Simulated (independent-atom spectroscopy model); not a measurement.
# KAsF₆: microprobe k-ratios

Material: KAsF₆, density 3.34 g/cm³ (from a cell in the Crystallography Open Database). Simulated microprobe data: single-scattering Monte Carlo (8000 tracks, Dirac elastic cross sections, Joy-Luo stopping), k-ratios against notional pure-element standards, absorption on the way out, no fluorescence or Coster-Kronig feeding. H to Be give no line. Absorption of lines under 1 keV comes from tables that are poor there, so their k-ratios are uncertain by tens of per cent; lines near an edge of the matrix are ill-defined too.

Beam 25 keV at normal incidence, take-off angle 52.5°.

```csv
line,mass share (%),k-ratio,k / mass fraction,escaping fraction,mean depth (nm)
K Kα,17.1,0.152,0.89,0.81,1300
As Lα,32.9,0.182,0.55,0.35,1400
F Kα,50.0,0.196,0.39,0.21,1500
```

Run: 1.1 s of CPU time on 1 thread of Intel(R) Xeon(R) Processor @ 2.60GHz (shared host), peak memory 0.87 GiB. The time includes the standards where they had not yet been cached.
